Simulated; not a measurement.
# CrBrO under changes of volume

One of the cells (17.744 Å³/atom); the others are scaled copies at fixed shape and fractional positions:

```xyz
6
Lattice="3.2534 0.0000 0.0000 0.0000 3.8886 0.0000 0.0000 0.0000 8.4154" Properties=species:S:1:pos:R:3 pbc="T T T"
Br    1.6267    0.0000    5.7224
Br    0.0000    1.9443    2.6929
Cr    0.0000    0.0000    7.5570
Cr    1.6267    1.9443    0.8584
O     1.6267    0.0000    0.2945
O     0.0000    1.9443    8.1208
```

* Program: an electronic-structure code
* Functional: PBE
* Potentials or basis: all-electron LAPW, scalar-relativistic
* Cutoff: 406 eV (chosen from the basis error)
* Basis error allowed: 0.001 eV/atom
* k mesh: 8 × 7 × 4
* Occupations: fermi-dirac, width 0.05 eV
* Spin: collinear spin, ferromagnetic start
* Starting moments: [0.0, 0.0, 3.0, 3.0, 0.0, 0.0] μB

```tsv
volume (Å³/atom)	energy over the lowest point (meV/atom)	pressure (GPa)	gap on the mesh (eV)	largest force (eV/Å)
17.048	30.28	8.1	0.39	1.421
17.396	15.43	5.6	0.38	1.265
17.744	5.76	3.3	0.36	1.119
18.092	?	?	?	?
18.440	0.00	-0.5	0.34	0.855
```

Q: What does the run at 18.092 Å³/atom give?

A: Energy over the lowest point 0.77 meV/atom; pressure 1.3 GPa; gap on the mesh 0.35 eV; largest force 0.983 eV/Å.

Worked out: A Birch-Murnaghan fit of order 2 (a polynomial in V^(-2/3)) to the other rows has its minimum at 18.33 Å³/atom with B0 = V·E''(V) = 97 GPa at fixed shape and positions, which overstates the stiffness. It gives 0.75 meV/atom at 18.092 Å³/atom, against the run's 0.77, and -dE/dV = 1.3 GPa, against 1.3. A straight line through the other rows of the gap, of slope -0.657 eV per unit of ln V, gives 0.35 eV, against the run's 0.35.

Energies are extrapolated to zero smearing.

Caveats: an odd mesh through Γ misses points on the zone boundary, where band edges often lie; this functional lacks dispersion, which binds the layers, so the pressure and a relaxed spacing across them are unreliable; only a ferromagnetic start was run, and an antiferromagnetic order may lie lower in energy; forces of over 1 eV/Å show positions far from the minimum, so gaps and moduli don't describe the material at rest (some runs). Spin-orbit coupling on Br is left out.

Time and hardware: 5 timed runs behind this (PBE single point; inputs of 6 atoms) needed 49 to 55 s of wall time each (median 50 s), on 4 threads of Intel Xeon 6975P-C (Granite Rapids). Launch command: `dft run input.yaml --threads 4 --pin off --max-ram 14336MiB --backend cpu --events-out ev --progress --plain --runs-dir out`. The hosts were shared with other jobs. The program was a development build.
